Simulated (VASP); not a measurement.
## ErSe under changes of volume

One of the cells (23.301 Å³/atom); the others are scaled copies at fixed shape and fractional positions:

```xyz
2
Lattice="0.0000 2.8562 2.8562 2.8562 0.0000 2.8562 2.8562 2.8562 0.0000" Properties=species:S:1:pos:R:3 pbc="T T T"
Er    0.0000    0.0000    0.0000
Se    2.8562    2.8562    2.8562
```

The cell comes from a database or a generator and needn't be the stable form of this composition.

- Program: VASP 6.6.1
- Functional: PBE
- Potentials or basis: VASP PAW PBE potentials, release 64 (Er, Se)
- Cutoff: 520 eV
- k mesh: 8 × 8 × 8
- Occupations: fermi-dirac, width 0.05 eV
- Spin: collinear spin, ferromagnetic start
- Starting moments: [3.0, 0.0] μB

| volume (Å³/atom) | energy over the lowest point (meV/atom) | pressure (GPa) | moment (μB per cell) |
| --- | --- | --- | --- |
| 21.473 | 103.17 | 11.5 | 2.28 |
| 21.930 | ? | ? | ? |
| 22.387 | 49.52 | 7.6 | 2.28 |
| 23.301 | 16.41 | 4.4 | 2.27 |
| 23.758 | 6.33 | 2.9 | 2.27 |
| 24.215 | 0.00 | 1.6 | 2.26 |

**Question.** What does the run at 21.930 Å³/atom give?

**Answer.** Energy over the lowest point 73.52 meV/atom; pressure 9.6 GPa; moment 2.28 μB per cell.

Worked out: A Birch-Murnaghan fit of order 3 (a polynomial in V^(-2/3)) to the other rows has its minimum at 24.88 Å³/atom, just outside them, with B0 = V·E''(V) = 56 GPa and B' = 4.5. It gives 73.50 meV/atom at 21.930 Å³/atom, against the run's 73.52, and -dE/dV = 9.4 GPa, against 9.6. A straight line through the other rows of the moment, of slope -0.00698 μB per Å³/atom, gives 2.28 μB, against the run's 2.28.

Energies are extrapolated to zero smearing.

Caveats: the magnetic or orbital state may not be the lowest; without U or exact exchange the f levels are misplaced, which can close gaps and shift moments and volumes.

Run times: 6 timed runs behind this (PBE equation of state; inputs of 2 atoms) took 71 to 91 s of wall time each (median 75 s), on one MPI rank of Intel Xeon Platinum 8559C (Emerald Rapids). Launch command: `mpirun -np 1 vasp_std > vasp.out`. The hosts were shared with other jobs, which can slow a run.
